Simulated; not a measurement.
Runs of the program on TaN. The structure is hexagonal, space group P-6m2 (No. 187). The conventional cell has a = 2.938 Å, b = 2.938 Å, c = 2.883 Å, α = 90.00°, β = 90.00°, γ = 120.00°. Ta (site symmetry -6m2) is surrounded by 6 N at 2.23 Å. N (site symmetry -6m2) has 6 Ta at 2.23 Å as nearest neighbours.

```csv
task,level,potentials or basis,spin,U,cell,k mesh,cutoff (eV),smearing,start of the occupations,double counting,hubbard projectors,basis error allowed,other keys,mesh quality,gap on the mesh (eV),pressure (GPa),relaxed volume (Å³/atom)
single point,PBE,"all-electron LAPW, scalar-relativistic",off,-,as given,5 × 5 × 4,307,fermi-dirac 0.04 eV,-,-,-,0.003 eV/atom,-,coarse,none,5.1,-
relaxation of cell and atoms,r2SCAN+D4+U,"all-electron LAPW, scalar-relativistic",off,Ta d U = 1 eV,relaxed,10 × 10 × 9,-,fermi-dirac 0.1 eV,auto,fll,ortho-atomic,0.002 eV/atom,-,not flagged,none,0.0,10.75
relaxation of the atoms,PBEsol+D4+U,"all-electron LAPW, non-relativistic",off,Ta d U = 1 eV,"atoms relaxed from: atoms moved at random, drawn with an rms of 0.05 Å",8 × 8 × 7,-,gaussian 0.15 eV,auto,fll,ortho-atomic,0.001 eV/atom,-,coarse,none,8.8,-
band structure,RPBE+D4+U,"all-electron LAPW, scalar-relativistic",off,Ta d U = 2 eV,as given,10 × 10 × 9,350,fermi-dirac 0.1 eV,auto,amf,atomic,0.001 eV/atom,-,not flagged,-,-0.2,-
single point,PBE,"all-electron LAPW, scalar-relativistic",off,-,as given,4 × 4 × 4,307,fermi-dirac 0.04 eV,-,-,-,0.003 eV/atom,-,coarse,none,(a),-
relaxation of cell and atoms,BLYP,"all-electron LAPW, relativistic spinors","SOC, no magnetisation",-,relaxed,8 × 8 × 7,-,methfessel-paxton 0.001 eV,-,-,-,0.002 eV/atom,scf.occupations.method = methfessel_paxton; …,not flagged,-,0.0,(b)
```

Question: Fill in the values left out.

Answer: (a) 5.5; (b) 11.29.

Caveats: some runs use coarse meshes; U is the effective U less J, on atomic orbitals that reach past the spheres (some runs); U without spin polarisation on a metal has little footing (some runs); pairwise dispersion overbinds metals, which lowers pressure and volume (some runs); the k mesh is thin for a metal, which can move the energy by tens of meV per atom (some runs); relativity is left out, which matters for the heavier elements (some runs); spin-orbit coupling is left out, which moves the levels of the heavy elements (some runs).

A k mesh can miss the band edges, and rows without SOC leave out spin-orbit coupling on Ta.

A gap of «none» marks a metal or a gap under the smearing width.

The runs don't all hold the same shells in valence.

The PBEsol+D4+U relaxation behind this (2 atoms in its input) needed 4.9 min on one thread of Intel Xeon Platinum 8375C (Ice Lake), with a peak memory of 0.86 GiB. Command: `dft run input.yaml --threads 1 --pin off --max-ram 2560MiB --backend cpu --events-out ev --progress --plain --runs-dir out`. The host was shared with other jobs. The program was a development build.
